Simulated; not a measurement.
# HfPbO3: equation of state with PBEsol

HfPbO3:

```
Pb Hf O
1.0
     4.15548    0.00000    0.00000
     0.00000    4.15548    0.00000
     0.00000    0.00000    4.15548
Pb Hf O
1 1 3
Direct
  0.00000 0.00000 0.00000
  0.50000 0.50000 0.50000
  0.50000 0.50000 0.00000
  0.50000 0.00000 0.50000
  0.00000 0.50000 0.50000
```

The cell comes from a database or a generator and needn't be the stable form of this composition.

| Property | Result |
| --- | --- |
| Program | unnamed code |
| Task | equation of state |
| Functional | PBEsol |
| Potentials or basis | all-electron LAPW, scalar-relativistic |
| Basis error allowed | 0.002 eV/atom |
| k mesh | 7 × 7 × 7 |
| Occupations | fermi-dirac, width 0.05 eV |
| Spin | no spin polarisation |

- Equilibrium volume: 13.98 Å³/atom
- Bulk modulus: 176 GPa
- Pressure derivative of the bulk modulus: 4.4

Energy against volume, from the lowest point:
| volume (Å³/atom) | energy (meV/atom) |
| --- | --- |
| 13.490 | 9.73 |
| 13.777 | 1.36 |
| 14.064 | 0.00 |
| 14.351 | 4.92 |
| 14.638 | 15.47 |
| 14.925 | 31.06 |
| 15.212 | 51.15 |

All runs of the series together: 4.2 min on 4 threads of Intel(R) Xeon(R) Processor @ 2.50GHz (Skylake/Cascade Lake), on a shared host.

The run has no spin-orbit coupling, so splittings on Hf, Pb are missing.
